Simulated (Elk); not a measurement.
## PbSe (Clausthalite): band structure with TB-mBJ

**The experiment to reproduce.**

A printed reference work, monograph reports, for a bulk crystal of PbSe at 300 K: band gap 0.28 eV (direct).

The system is PbSe (Clausthalite).

```xyz
2
Lattice="0.0000 3.0606 3.0606 3.0606 0.0000 3.0606 3.0606 3.0606 0.0000" Properties=species:S:1:pos:R:3 pbc="T T T"
Pb    0.0000    0.0000    0.0000
Se    3.0606    3.0606    3.0606
```

| Quantity | Value |
| --- | --- |
| Program | Elk 11.2.3 (patched build) |
| Task | band structure |
| Functional | TB-mBJ |
| Potentials or basis | APW+lo |
| rgkmax | 8 |
| k mesh | 8 × 8 × 8 |
| Occupations | fermi-dirac, width 0.05 eV |
| Spin | no spin polarisation |
| Band path | G-X-W-K-G-L-U-W-L-K |
| tasks | [0, 21, 33, 43, 53] |
| Muffin-tin radii | Se 2.4, Pb 2.8 bohr |
| gmaxvr | 14 |
| lmaxapw | 9 |
| lmaxo | 8 |
| nrmtscf | 1.5 |
| nempty | 8 |
| epsengy | 1e-05 |
| maxscl | 80 |
| metagga | yes |
| tshift | no |

| Quantity | Value |
| --- | --- |
| Band gap on the k mesh | 0.84 eV, direct |
| Band gap along the path | 0.84 eV, direct |

Levels at the corners of the path, in eV from the valence-band top:
```csv
point,band 12,band 13,band 14,band 15,band 16,band 17,band 18,band 19
Γ,-5.90,-2.06,-2.06,-2.06,5.09,5.09,5.09,6.65
X,-7.06,-4.93,-3.31,-3.31,4.08,5.97,5.97,6.46
W,-7.74,-4.22,-4.22,-0.95,2.26,5.28,5.28,8.08
K,-7.77,-4.54,-2.83,-2.37,3.71,4.23,5.80,6.20
Γ,-5.90,-2.06,-2.06,-2.06,5.09,5.09,5.09,6.65
L,-8.57,-1.69,-1.69,0.00,0.84,1.97,1.97,9.26
U,-7.77,-4.54,-2.83,-2.37,3.71,4.23,5.80,6.20
W,-7.74,-4.22,-4.22,-0.95,2.26,5.28,5.28,8.08
L,-8.57,-1.69,-1.69,0.00,0.84,1.97,1.97,9.26
K,-7.77,-4.54,-2.83,-2.37,3.71,4.23,5.80,6.20
```

Wall time 3.2 min on 4 threads of Arm Neoverse V1, with other jobs on the host, peak memory 0.34 GiB.

Measured gap of PbSe: 0.28 eV (direct; 300 K; a printed reference work, monograph). This calculation gives 0.84 eV (+0.56 eV). 2 values of this kind are on record (0.15 to 0.28 eV); this one was drawn at random. Spin-orbit coupling on Pb, Se is left out. The value is that of TB-mBJ, without temperature or zero-point motion.

Caveat: this is a model potential without an energy functional, so only levels have meaning; spin-orbit coupling is left out, which as a rule narrows the gap of such compounds by several tenths of an eV; some core charge leaks from the spheres.
